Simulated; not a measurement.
A first try at an all-electron equation of state of InRh, space group Pm-3m, using the program's Python interface.

The script, `eos_lapw_inrh.py`:
```python
import logging
import sys

import dft as az
from ase.eos import EquationOfState
from ase.units import GPa
import numpy as np

logging.basicConfig(stream=sys.stdout, format="%(name)s: %(message)s")
log = logging.getLogger("inrh")
log.setLevel(logging.INFO)

VECTORS = np.array([
    [3.196, 0.0, 0.0],
    [0.0, 3.196, 0.0],
    [0.0, 0.0, 3.196],
])
SITES = [
    ("In", (0.5, 0.5, 0.5)),
    ("Rh", (0.0, 0.0, 0.0)),
]


def on_lattice(cell):
    crystal = az.Crystal(lattice=az.Lattice.of(cell))
    for symbol, position in SITES:
        crystal = crystal.atom(symbol, position)
    return crystal


def main() -> None:
    volumes, energies = [], []
    for scale in np.linspace(0.94, 1.06, 5):
        cell = VECTORS * scale ** (1 / 3)
        calc = (
            on_lattice(cell)
            .functional("pbesol")
            .occupations("fermi_dirac", width=0.1)
            .kpoints(9, 9, 9)
            .pseudopotentials("all_electron", lapw=True)
        )
        summary = calc.run(threads=1).report
        volumes.append(abs(np.linalg.det(cell)) / len(SITES))
        energies.append(summary["free_energy_ev"] / len(SITES))
        log.info(f"{scale:.3f} {volumes[-1]:9.4f} A^3/atom {energies[-1]:16.5f} eV/atom  (estimated basis error {1000 * summary['lapw_basis_errors']['total_ev_per_atom']:.2f} meV/atom)")
    v0, e0, bulk = EquationOfState(volumes, energies, eos="birchmurnaghan").fit()
    log.info(f"V0 = {v0:.4f} A^3/atom, B0 = {bulk / GPa:.1f} GPa")


if __name__ == "__main__":
    main()
```

Running `python eos_lapw_inrh.py` prints:
```text
Traceback (most recent call last):
  File "eos_lapw_inrh.py", line 51, in <module>
    main()
    ~~~~^^
  File "eos_lapw_inrh.py", line 37, in main
    .functional("pbesol")
     ^^^^^^^^^^
AttributeError: 'Crystal' object has no attribute 'functional'
```

What is wrong, and how is it mended?

The fault: settings are called on the crystal, without .calculation(). The change:

```diff
--- before
+++ after
@@ -35,3 +35,3 @@
         calc = (
-            on_lattice(cell)
+            on_lattice(cell).calculation()
             .functional("pbesol")
```

With that change:

Output of `python eos_lapw_inrh.py`:
```text
inrh: 0.940   15.3433 A^3/atom    -145048.77473 eV/atom  (estimated basis error 0.07 meV/atom)
inrh: 0.970   15.8330 A^3/atom    -145048.79845 eV/atom  (estimated basis error 0.07 meV/atom)
inrh: 1.000   16.3226 A^3/atom    -145048.80355 eV/atom  (estimated basis error 0.07 meV/atom)
inrh: 1.030   16.8123 A^3/atom    -145048.79316 eV/atom  (estimated basis error 0.07 meV/atom)
inrh: 1.060   17.3020 A^3/atom    -145048.76988 eV/atom  (estimated basis error 0.07 meV/atom)
inrh: V0 = 16.2257 A^3/atom, B0 = 173.7 GPa
```

All-electron totals depend on functional, relativistic treatment and basis; only differences at equal settings carry meaning. The mesh is modest for a metal, so energies can be off by several to tens of meV an atom and pressures by half a GPa or more; differences at equal mesh fare better. The starting cell is as deposited in a crystallographic database; the results hold for this polymorph, which needn't be the stable one. Wall time of the script: 52 s on 1 thread of Arm Neoverse V2 (shared host), peak memory 0.47 GiB.
